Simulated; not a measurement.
## Choice of functional: ThAs

```
CELL_PARAMETERS angstrom
0.00000 2.98600 2.98600
2.98600 0.00000 2.98600
2.98600 2.98600 0.00000
ATOMIC_POSITIONS crystal
Th 0.00000 0.00000 0.00000
As 0.50000 0.50000 0.50000
```

Atoms are numbered in the order listed.

The cell is COD entry 9008741, as deposited and not checked against the literature; nothing was relaxed.

Spin–orbit coupling is left out, though it moves levels of the heavy atoms by tenths of an eV or more.

One fixed cell is solved with several functionals by all-electron LAPW, scalar-relativistically. A positive pressure means that the functional wants a larger cell.

Sampling and basis: a Γ-centred 11×11×11 k mesh, Fermi–Dirac smearing of 0.08 eV, basis error target 1 meV/atom, no spin polarisation.

One of the runs gave P (GPa) = 2.10, lowest level at Γ above −25 eV, from the valence-band top or, without a gap, the Fermi level (eV) = -17.55. Which setting was it?
A. PBE
B. LDA
C. PBEsol
D. r²SCAN

A. The full set:
```json
{"setting": "PBE", "P (GPa)": "2.10", "lowest level at Γ above −25 eV, from the valence-band top or, without a gap, the Fermi level (eV)": "-17.55"}
{"setting": "LDA", "P (GPa)": "-3.12", "lowest level at Γ above −25 eV, from the valence-band top or, without a gap, the Fermi level (eV)": "-17.55"}
{"setting": "PBEsol", "P (GPa)": "-1.36", "lowest level at Γ above −25 eV, from the valence-band top or, without a gap, the Fermi level (eV)": "-17.51"}
{"setting": "r²SCAN", "P (GPa)": "2.27", "lowest level at Γ above −25 eV, from the valence-band top or, without a gap, the Fermi level (eV)": "-18.45"}
```

Time and hardware: 4 timed runs behind this (inputs of 2 atoms) took 11 to 18 s of wall time each, on one thread of AMD EPYC 9R14 (Zen 4), where recorded. Some hosts were shared, and the program was a development build.
